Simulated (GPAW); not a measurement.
# AlN (P6_3mc) in GPAW: settings compared

Aim: see how the results for AlN move with the level of theory and the settings. Levels: TPSS, r2SCAN. Tasks: relaxation of cell and atoms.

All numbers are computed with GPAW 26.7.0; they aren't measurements. Logs are shortened: lines on timing, memory, paths and dates and some standing lists are left out, and cuts for length are marked. The log counts tension as positive stress, the text compression.

**1. Starting point**

The structure is hexagonal, space group P6_3mc (No. 186). The conventional cell has a = 3.113 Å, b = 3.113 Å, c = 4.981 Å, α = 90.00°, β = 90.00°, γ = 120.00°. Al (site symmetry 3m) is surrounded by 4 N at 1.89 Å. N (site symmetry 3m) is surrounded by 4 Al at 1.89 Å.

**2. Relaxation of cell and atoms, TPSS, target pressure -2 GPa, at which the enthalpy is minimised**

run.py reads:

```python
from ase.filters import FrechetCellFilter
from ase.io import read, write
from ase.optimize import BFGS
from ase.units import GPa
from gpaw import GPAW, PW

atoms = read('AlN.cif')

calc = GPAW(mode=PW(800),
            xc='MGGA_X_TPSS+MGGA_C_TPSS',
            kpts={'size': (7, 7, 4), 'gamma': True},
            occupations={'name': 'fermi-dirac', 'width': 0.05},
            nbands=18,
            convergence={'density': 1e-06, 'energy': 1e-06, 'eigenstates': 1e-10},
            eigensolver='davidson',
            maxiter=150,
            txt='gpaw.txt')
atoms.calc = calc
opt = BFGS(FrechetCellFilter(atoms, scalar_pressure=-2 * GPa), trajectory='relax.traj', logfile='-')
done = opt.run(fmax=0.02, steps=100)
calc.write('gs.gpw')
write('result.traj', atoms)
print('Converged:', done)
print('Cell:', atoms.cell.cellpar().round(4))
print('Volume:', round(atoms.get_volume(), 4))
print(atoms.get_scaled_positions().round(5))
```

AlN.cif reads:

```cif
data_AlN
_cell_length_a 3.11300000
_cell_length_b 3.11300000
_cell_length_c 4.98100000
_cell_angle_alpha 90.00000000
_cell_angle_beta 90.00000000
_cell_angle_gamma 120.00000000
_space_group_name_H-M_alt 'P1'
_space_group_name_Hall 'P 1'
_space_group_IT_number 1
loop_
_space_group_symop_operation_xyz
'x,y,z'
loop_
_atom_site_label
_atom_site_type_symbol
_atom_site_symmetry_multiplicity
_atom_site_Wyckoff_symbol
_atom_site_fract_x
_atom_site_fract_y
_atom_site_fract_z
_atom_site_occupancy
Al1 Al 1 a 0.6666666667 0.3333333333 0.5000000000 1
Al2 Al 1 a 0.3333333333 0.6666666667 0.0000000000 1
N1 N 1 a 0.6666666667 0.3333333333 0.8800000000 1
N2 N 1 a 0.3333333333 0.6666666667 0.3800000000 1
```

Potentials or basis: GPAW PAW data sets (gpaw-data 1.2.1), pw.

Started as:

```bash
$ OMP_NUM_THREADS=1 python run.py
```

gpaw.txt:

```text
__  _  _
 | _ |_)|_||  |
 |__||  | ||/\| - 26.7.0

Input parameters:
  mode=PW(ecut=800.0),
  convergence={'density': 1e-06, 'energy': 1e-06, 'eigenstates': 1e-10},
  eigensolver=Davidson(niter=2),
  kpts=MonkhorstPack(size=(7, 7, 4), gamma=True),
  maxiter=150,
  nbands=18,
  occupations=Occupations(name='fermi-dirac', width=0.05),
  xc=XC(name='MGGA_X_TPSS+MGGA_C_TPSS')

Diagonalizing LCAO Hamiltonian
Converting LCAO to pw mode

           N

           Al
        N

        Al

Atoms  # Å, Bohr magnetons
|   | symbol |         x |        y |        z |    initial magnetic moments |
|---|--------|-----------|----------|----------|-----------------------------|
| 0 |     Al |  1.556500 | 0.898646 | 2.490500 | ( 0.0000,  0.0000,  0.0000) |
| 1 |     Al | -0.000000 | 1.797291 | 0.000000 | ( 0.0000,  0.0000,  0.0000) |
| 2 |      N |  1.556500 | 0.898646 | 4.383280 | ( 0.0000,  0.0000,  0.0000) |
| 3 |      N | -0.000000 | 1.797291 | 1.892780 | ( 0.0000,  0.0000,  0.0000) |

Unit cell  # Å
| periodic |         x |        y |        z |  lengths |     angles |
|----------|-----------|----------|----------|----------|------------|
|      yes |  3.113000 | 0.000000 | 0.000000 | 3.113000 |  90.000000 |
|      yes | -1.556500 | 2.695937 | 0.000000 | 3.113000 |  90.000000 |
|      yes |  0.000000 | 0.000000 | 4.981000 | 4.981000 | 120.000000 |

Number of symmetries: 6
Symmetry operations  # r_c * U_cc + t_c -> r_c
|   | kind |            matrix            |
|---|------|------------------------------|
| 0 |  σ   |  1, 1, 0,  0,-1, 0,  0, 0, 1 |
| 1 |  E   |  1, 0, 0,  0, 1, 0,  0, 0, 1 |
| 2 |  C3  |  0, 1, 0, -1,-1, 0,  0, 0, 1 |
| 3 |  σ   |  0,-1, 0, -1, 0, 0,  0, 0, 1 |
| 4 |  σ   | -1, 0, 0,  1, 1, 0,  0, 0, 1 |
| 5 |  C3  | -1,-1, 0,  1, 0, 0,  0, 0, 1 |

BZ-sampling:
  Number of BZ points: 196
  Number of IBZ points: 28
[... 118 lines left out ...]
xc functional:
  name: MGGA_X_TPSS+MGGA_C_TPSS with 2 nearest neighbor stencil

convergence criteria:
- Maximum integral of absolute [dens]ity change: 1e-06 electrons / valence electron
- Maximum [total energy] change in last 3 cyles: 1e-06 eV / valence electron
- Maximum integral of absolute [eigenst]ate change: 1e-10 eV^2 / valence electron
maximum number of iterations: 150

SCF iterations
|iter     | |      energy | eigst |  dens |
|---------|-|-------------|-------|-------|
|iter:   1| |  184.302428 | +3.61 |       |
|iter:   2| |  -45.221559 | +0.52 | -0.89 |
|iter:   3| |-17826368.086967 | +6.66 | -0.55 |
|iter:   4| |   87.851252 | +2.88 | +2.56 |
|iter:   5| |   26.769619 | +1.93 | -0.08 |
|iter:   6| |  -37.366717 | +1.52 | -0.49 |
|iter:   7| |  -43.295525 | -0.28 | -0.79 |
|iter:   8| |  -41.962983 | -1.32 | -0.75 |
|iter:   9| |  -41.848352 | -1.65 | -1.12 |
|iter:  10| |  -41.877019 | -2.30 | -1.51 |
|iter:  11| |  -41.889139 | -3.25 | -1.52 |
|iter:  12| |  -41.931597 | -2.93 | -1.50 |
|iter:  13| |  -42.006293 | -2.71 | -1.44 |
|iter:  14| |  -41.969108 | -3.79 | -1.34 |
|iter:  15| |  -41.955061 | -3.87 | -1.40 |
|iter:  16| |  -41.870861 | -2.19 | -1.45 |
|iter:  17| |  -41.876787 | -3.31 | -2.17 |
|iter:  18| |  -41.877023 | -5.02 | -2.95 |
|iter:  19| |  -41.877031 | -6.25 | -3.58 |
|iter:  20| |  -41.877032c| -7.29 | -3.98 |
|iter:  21| |  -41.877032c| -8.09 | -4.37 |
|iter:  22| |  -41.877032c| -9.40 | -5.13 |
|iter:  23| |  -41.877032c|-10.80c| -5.83 |
|iter:  24| |  -41.877032c|-11.87c| -6.32c|
[... 287 lines left out ...]
Gap: 4.146 eV
Transition (v -> c):
  (s=0, k=0, n=7, [0.00, 0.00, 0.00]) -> (s=0, k=0, n=8, [0.00, 0.00, 0.00])
No difference between direct/indirect transitions

Stress tensor  # eV/Ang^3
|         x |         y |         z |
|-----------|-----------|-----------|
| -0.014059 |  0.000000 |  0.000000 |
|  0.000000 | -0.014059 |  0.000000 |
|  0.000000 |  0.000000 | -0.019967 |

Forces  # eV/Ang
|        x |       y |        z |
|----------|---------|----------|
|  0.00000 | 0.00000 | -0.07295 |  # Al   0
| -0.00000 | 0.00000 | -0.07270 |  # Al   1
| -0.00000 | 0.00000 |  0.07294 |  # N    2
|  0.00000 | 0.00000 |  0.07337 |  # N    3

Interpolating wave functions to new cell

           N

           Al
        N

        Al

Atoms  # Å, Bohr magnetons
|   | symbol |         x |        y |         z |    initial magnetic moments |
|---|--------|-----------|----------|-----------|-----------------------------|
| 0 |     Al |  1.566694 | 0.904531 |  2.503083 | ( 0.0000,  0.0000,  0.0000) |
| 1 |     Al | -0.000000 | 1.809063 | -0.007772 | ( 0.0000,  0.0000,  0.0000) |
| 2 |      N |  1.566694 | 0.904531 |  4.426941 | ( 0.0000,  0.0000,  0.0000) |
| 3 |      N | -0.000000 | 1.809063 |  1.916106 | ( 0.0000,  0.0000,  0.0000) |

Unit cell  # Å
| periodic |         x |        y |         z |  lengths |     angles |
|----------|-----------|----------|-----------|----------|------------|
|      yes |  3.133389 | 0.000000 |  0.000000 | 3.133389 |  90.000000 |
|      yes | -1.566694 | 2.713594 | -0.000000 | 3.133389 |  90.000000 |
|      yes | -0.000000 | 0.000000 |  5.021761 | 5.021761 | 120.000000 |

Number of symmetries: 6
Symmetry operations  # r_c * U_cc + t_c -> r_c
|   | kind |            matrix            |
|---|------|------------------------------|
| 0 |  σ   |  1, 1, 0,  0,-1, 0,  0, 0, 1 |
| 1 |  E   |  1, 0, 0,  0, 1, 0,  0, 0, 1 |
| 2 |  C3  |  0, 1, 0, -1,-1, 0,  0, 0, 1 |
| 3 |  σ   |  0,-1, 0, -1, 0, 0,  0, 0, 1 |
| 4 |  σ   | -1, 0, 0,  1, 1, 0,  0, 0, 1 |
| 5 |  C3  | -1,-1, 0,  1, 0, 0,  0, 0, 1 |

BZ-sampling:
  Number of BZ points: 196
  Number of IBZ points: 28
[... 188 lines left out ...]
Gap: 3.962 eV
Transition (v -> c):
  (s=0, k=0, n=7, [0.00, 0.00, 0.00]) -> (s=0, k=0, n=8, [0.00, 0.00, 0.00])
No difference between direct/indirect transitions

Stress tensor  # eV/Ang^3
|        x |        y |        z |
|----------|----------|----------|
| 0.004289 | 0.000000 | 0.000000 |
| 0.000000 | 0.004289 | 0.000000 |
| 0.000000 | 0.000000 | 0.009892 |

Forces  # eV/Ang
|        x |       y |        z |
|----------|---------|----------|
| -0.00000 | 0.00000 |  0.09382 |  # Al   0
|  0.00000 | 0.00000 |  0.09353 |  # Al   1
|  0.00000 | 0.00000 | -0.09300 |  # N    2
| -0.00000 | 0.00000 | -0.09343 |  # N    3

Interpolating wave functions to new cell

           N

           Al
        N

        Al

Atoms  # Å, Bohr magnetons
|   | symbol |         x |        y |         z |    initial magnetic moments |
|---|--------|-----------|----------|-----------|-----------------------------|
| 0 |     Al |  1.568278 | 0.905445 |  2.506119 | ( 0.0000,  0.0000,  0.0000) |
| 1 |     Al | -0.000000 | 1.810891 | -0.007124 | ( 0.0000,  0.0000,  0.0000) |
| 2 |      N |  1.568278 | 0.905445 |  4.430504 | ( 0.0000,  0.0000,  0.0000) |
| 3 |      N | -0.000000 | 1.810891 |  1.917280 | ( 0.0000,  0.0000,  0.0000) |
[... 237 lines left out ...]
        Al

Atoms  # Å, Bohr magnetons
|   | symbol |         x |        y |         z |    initial magnetic moments |
|---|--------|-----------|----------|-----------|-----------------------------|
| 0 |     Al |  1.569820 | 0.906336 |  2.510124 | ( 0.0000,  0.0000,  0.0000) |
| 1 |     Al | -0.000000 | 1.812672 | -0.004937 | ( 0.0000,  0.0000,  0.0000) |
| 2 |      N |  1.569820 | 0.906336 |  4.431524 | ( 0.0000,  0.0000,  0.0000) |
| 3 |      N | -0.000000 | 1.812672 |  1.916481 | ( 0.0000,  0.0000,  0.0000) |

Unit cell  # Å
| periodic |         x |        y |        z |  lengths |     angles |
|----------|-----------|----------|----------|----------|------------|
|      yes |  3.139640 | 0.000000 | 0.000000 | 3.139640 |  90.000000 |
|      yes | -1.569820 | 2.719008 | 0.000000 | 3.139640 |  90.000000 |
|      yes |  0.000000 | 0.000000 | 5.030157 | 5.030157 | 120.000000 |

Number of symmetries: 6
Symmetry operations  # r_c * U_cc + t_c -> r_c
|   | kind |            matrix            |
|---|------|------------------------------|
| 0 |  σ   |  1, 1, 0,  0,-1, 0,  0, 0, 1 |
| 1 |  E   |  1, 0, 0,  0, 1, 0,  0, 0, 1 |
| 2 |  C3  |  0, 1, 0, -1,-1, 0,  0, 0, 1 |
| 3 |  σ   |  0,-1, 0, -1, 0, 0,  0, 0, 1 |
| 4 |  σ   | -1, 0, 0,  1, 1, 0,  0, 0, 1 |
| 5 |  C3  | -1,-1, 0,  1, 0, 0,  0, 0, 1 |

BZ-sampling:
  Number of BZ points: 196
  Number of IBZ points: 28
[... 171 lines left out ...]
|          2 |        -0.150 |     2.000 |
|          3 |         4.949 |     2.000 |
|          4 |         4.949 |     2.000 |
|          5 |         5.598 |     2.000 |
[... 8 lines left out ...]
|         14 |        19.045 |     0.000 |
|         15 |        19.045 |     0.000 |
|        ... |               |           |
|         17 |        20.460 |     0.000 |

Gap: 3.930 eV
Transition (v -> c):
  (s=0, k=0, n=7, [0.00, 0.00, 0.00]) -> (s=0, k=0, n=8, [0.00, 0.00, 0.00])
No difference between direct/indirect transitions

Stress tensor  # eV/Ang^3
|        x |         y |         z |
|----------|-----------|-----------|
| 0.012987 |  0.000000 |  0.000000 |
| 0.000000 |  0.012987 | -0.000000 |
| 0.000000 | -0.000000 |  0.012938 |

Forces  # eV/Ang
|        x |        y |        z |
|----------|----------|----------|
|  0.00000 |  0.00000 |  0.02505 |  # Al   0
|  0.00000 |  0.00000 |  0.02502 |  # Al   1
|  0.00000 | -0.00000 | -0.02455 |  # N    2
| -0.00000 |  0.00000 | -0.02466 |  # N    3

Interpolating wave functions to new cell

           N

           Al
        N
[... 203 lines left out ...]
|          2 |        -0.151 |     2.000 |
|          3 |         4.952 |     2.000 |
|          4 |         4.952 |     2.000 |
|          5 |         5.602 |     2.000 |
[... 8 lines left out ...]
|         14 |        19.050 |     0.000 |
|         15 |        19.050 |     0.000 |
|        ... |               |           |
|         17 |        20.460 |     0.000 |

Gap: 3.936 eV
Transition (v -> c):
  (s=0, k=0, n=7, [0.00, 0.00, 0.00]) -> (s=0, k=0, n=8, [0.00, 0.00, 0.00])
No difference between direct/indirect transitions

Stress tensor  # eV/Ang^3
|        x |         y |         z |
|----------|-----------|-----------|
| 0.013257 |  0.000000 |  0.000000 |
| 0.000000 |  0.013257 | -0.000000 |
| 0.000000 | -0.000000 |  0.011856 |

Forces  # eV/Ang
|        x |        y |        z |
|----------|----------|----------|
| -0.00000 |  0.00000 |  0.00528 |  # Al   0
| -0.00000 | -0.00000 |  0.00530 |  # Al   1
| -0.00000 | -0.00000 | -0.00488 |  # N    2
|  0.00000 |  0.00000 | -0.00489 |  # N    3

# Writing to gs.gpw (mode='')
```

It took 7.8 min on 1 thread of Intel Xeon Platinum 8488C (Sapphire Rapids), shared host; peak memory 0.49 GiB.

What came out:

```
Free energy                                            : -41.8867 eV
Relaxed volume                                         : 10.73 Å³/atom
Relaxed cell                                           : a = 3.140 Å, b = 3.140 Å, c = 5.030 Å, α = 90.00°, β = 90.00°, γ = 120.00°
Space group after relaxing (to 0.05 Å)                 : P6_3mc (No. 186)
Energy change on relaxing (the enthalpy is what falls) : -2.4 meV/atom
Ionic steps                                            : 6
Pressure after relaxing                                : -2.0 GPa
Largest force after relaxing                           : 0.005 eV/Å
Band gap on the k mesh                                 : 3.94 eV, direct
```

Forces in eV/Å, atoms in the order of the input:
```
Al   0.000  0.000  0.005
Al   0.000  0.000  0.005
N    0.000  0.000 -0.005
N    0.000  0.000 -0.005
```

The path:
| step | energy change (eV) | largest force (eV/Å) | pressure (GPa) | volume (Å³) |
| --- | --- | --- | --- | --- |
| 1 | 0.0000 | 0.1306 | 3.38 | 41.80 |
| 2 | -0.0043 | 0.0734 | 2.57 | 41.96 |
| 3 | -0.0104 | 0.0938 | -0.99 | 42.70 |
| 4 | -0.0100 | 0.0784 | -1.56 | 42.83 |
| 5 | -0.0095 | 0.0250 | -2.08 | 42.94 |
| 6 | -0.0096 | 0.0053 | -2.05 | 42.94 |

Final structure:
```
CELL_PARAMETERS angstrom
3.13956 0.00000 0.00000
-1.56978 2.71894 0.00000
0.00000 0.00000 5.02975
ATOMIC_POSITIONS crystal
Al 0.66667 0.33333 0.49918
Al 0.33333 0.66667 0.99918
N 0.66667 0.33333 0.88083
N 0.33333 0.66667 0.38084
```

Caveat: the real-space grid changes only in steps as the cell moves; the PAW data sets were made with another functional, which shifts forces and pressure a little. TPSS opens gaps a little over a GGA but as a rule still falls short of measured ones.

**3. Relaxation of cell and atoms, r2SCAN**

run.py reads:

```python
from ase.filters import FrechetCellFilter
from ase.io import read, write
from ase.optimize import BFGS
from gpaw import GPAW, PW

atoms = read('POSCAR')

calc = GPAW(mode=PW(800),
            xc='MGGA_X_R2SCAN+MGGA_C_R2SCAN',
            kpts={'size': (7, 7, 4), 'gamma': True},
            occupations={'name': 'fermi-dirac', 'width': 0.05},
            nbands=18,
            convergence={'density': 1e-06, 'energy': 1e-06, 'eigenstates': 1e-10},
            maxiter=150,
            txt='gpaw.txt')
atoms.calc = calc
opt = BFGS(FrechetCellFilter(atoms), trajectory='relax.traj', logfile='-')
done = opt.run(fmax=0.01, steps=100)
calc.write('gs.gpw')
write('result.traj', atoms)
print('Converged:', done)
print('Cell:', atoms.cell.cellpar().round(4))
print('Volume:', round(atoms.get_volume(), 4))
print(atoms.get_scaled_positions().round(5))
```

POSCAR reads:

```
AlN
1.0
    3.1130000000      0.0000000000      0.0000000000
   -1.5565000000      2.6959370820      0.0000000000
    0.0000000000      0.0000000000      4.9810000000
Al N
2 2
Direct
    0.6666666667      0.3333333333      0.5000000000
    0.3333333333      0.6666666667      0.0000000000
    0.6666666667      0.3333333333      0.8800000000
    0.3333333333      0.6666666667      0.3800000000
```

Potentials or basis: GPAW PAW data sets (gpaw-data 1.2.1), pw.

Started as:

```bash
$ OMP_NUM_THREADS=1 python run.py
```

Wall time 3 min (1 thread of AMD EPYC 9R45 (Zen 5), shared host); peak memory 0.45 GiB.

Results (log left out):

```yaml
Free_energy: -38.1797 eV
Relaxed_volume: 10.43 Å³/atom
Relaxed_cell: a = 3.110 Å, b = 3.110 Å, c = 4.982 Å, α = 90.00°, β = 90.00°, γ = 120.00°
Space_group_after_relaxing_to_0.05_Å: P6_3mc (No. 186)
Energy_gained_by_relaxing: 0.3 meV/atom
Ionic_steps: 5
Pressure_after_relaxing: 0.0 GPa
Largest_force_after_relaxing: 0.008 eV/Å
Band_gap_on_the_k_mesh: 4.94 eV, direct
```

Forces in eV/Å, atoms in the order of the input:
```
Al  0.000 0.000 0.008
Al  0.000 0.000 0.008
N   0.000 0.000 0.000
N   0.000 0.000 0.000
```

The path:
| step | energy change (eV) | largest force (eV/Å) | pressure (GPa) | volume (Å³) |
| --- | --- | --- | --- | --- |
| 1 | 0.0000 | 0.1294 | -0.33 | 41.80 |
| 2 | -0.0008 | 0.0765 | -0.29 | 41.79 |
| 3 | -0.0012 | 0.0053 | -0.20 | 41.77 |
| 4 | -0.0011 | 0.0073 | -0.17 | 41.77 |
| 5 | -0.0011 | 0.0085 | 0.00 | 41.73 |

Final structure:
```
Al N
1.0
     3.10994    0.00000    0.00000
    -1.55497    2.69329    0.00000
     0.00000    0.00000    4.98242
Al N
2 2
Cartesian
  1.5550 0.8978 2.4874
  0.0000 1.7955 -0.0038
  1.5550 0.8978 4.3895
  0.0000 1.7955 1.8982
```

Levels at points of the mesh, in eV from the valence-band top:
```csv
k point,band 5,band 6,band 7,band 8,band 9,band 10,band 11,band 12
"(0.00, 0.00, 0.00)",-0.90,-0.23,-0.23,0.00,4.94,7.55,11.63,12.07
"(0.00, 0.00, 0.50)",-0.57,-0.57,-0.57,-0.57,7.27,7.27,11.33,11.33
```

Caveat: the real-space grid changes only in steps as the cell moves; the PAW data sets were made with another functional, which shifts forces and pressure a little. r2SCAN opens gaps a little over a GGA but as a rule still falls short of measured ones.
